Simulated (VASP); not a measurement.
TaP:

```xyz
4
Lattice="-1.6625 1.6625 5.7007 1.6625 -1.6625 5.7007 1.6625 1.6625 -5.7007" Properties=species:S:1:pos:R:3 pbc="T T T"
Ta    0.0000    1.6625    2.8456
Ta    0.0000    0.0000   11.3967
P     1.6625    0.0000    1.8974
P     0.0000    0.0000    4.7477
```

The cell is a database's computed one.

```yaml
Program: VASP 6.6.1
Task: relaxation of cell and atoms
Functional: PBEsol
Potentials_or_basis: VASP PAW PBE potentials, release 64 (Ta_pv, P)
Cutoff: 520 eV
k_mesh: 18 × 18 × 18
Occupations: gaussian, width 0.1 eV
Spin: no spin polarisation
```

At the start: pressure -3.9 GPa; volume 15.76 Å³/atom.

Problem. Where does the relaxation end?

Solution. Over 11 steps the energy falls by 3.8 meV/atom and the volume is 15.46 Å³/atom (-1.9 %); space group I4_1md (No. 109, to 0.05 Å).

The path:
```csv
step,energy change (eV),largest force (eV/Å),pressure (GPa),volume (Å³)
1,0.0000,0.0117,-3.88,63.02
2,0.0463,0.0461,8.94,59.61
3,-0.0143,0.0214,0.00,61.88
4,-0.0143,0.0216,0.07,61.86
5,-0.0151,0.0278,0.05,61.84
6,-0.0151,0.0295,0.04,61.84
7,-0.0151,0.0297,0.04,61.84
8,-0.0152,0.0085,-0.08,61.87
9,-0.0152,0.0017,-0.05,61.86
10,-0.0152,0.0026,0.07,61.82
11,-0.0152,0.0001,0.01,61.85
```

Final structure:
```
Ta P
1.0
    -1.65578    1.65578    5.63952
     1.65578   -1.65578    5.63952
     1.65578    1.65578   -5.63952
Ta P
2 2
Direct
  0.74936 0.24936 0.50000
  0.99936 0.99936 0.00000
  0.16664 0.66664 0.50000
  0.41664 0.41664 0.00000
```

Caveat: the PAW data sets were made with another functional, which shifts forces and pressure a little.

The PBEsol cell relaxation behind this (4 atoms in its input) took 74 min of wall time on one MPI rank of Intel Xeon 6975P-C (Granite Rapids). Launch command: `mpirun -np 1 vasp_std > vasp.out`. The host was shared, so the time is rough.
